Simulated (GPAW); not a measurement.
The system is K.

```
K
1.0
     4.31044    0.00000    0.00000
     0.00000    4.31044    0.00000
     0.00000    0.00000    4.31044
K
1
Direct
  0.00000 0.00000 0.00000
```

This isn't the form of K at room conditions, which is bcc.

```yaml
Program: GPAW 26.7.0
Task: single point
Functional: PBE
Potentials_or_basis: GPAW PAW data sets (gpaw-data 1.2.1)
Cutoff: 600 eV
Basis: pw
k_mesh: 6 × 6 × 6
Occupations: fermi-dirac, width 0.05 eV
Spin: no spin polarisation
```

On this cell: pressure 0.0 GPa; band gap on the k mesh none (metal or under the smearing width).

The same run follows on a disturbed copy (cell strained at random at fixed volume):

```
K
1.0
     4.28423    0.06629   -0.06315
     0.06629    4.31050   -0.03863
    -0.06315   -0.03863    4.33904
K
1
Direct
  0.99515 0.00013 0.00268
```

Q: What changes?

A: The energy (extrapolated to zero smearing) moves by -2.3 meV/atom; pressure 0.0 GPa; band gap on the k mesh none (metal or under the smearing width).

Stress tensor (GPa, compression positive):
```
 0.01  0.08 -0.07
 0.08 -0.04 -0.04
-0.07 -0.04 -0.10
```

The energy falls, though the first cell shows no forces: that form is unstable against this distortion, unless noise or another electronic state is at work.

Cost: of two timed runs behind this (PBE single point), the shorter needed 17 s of wall time and the longer 68 s, on one thread of AMD EPYC (Zen 3). The hosts were shared, so the times are rough.
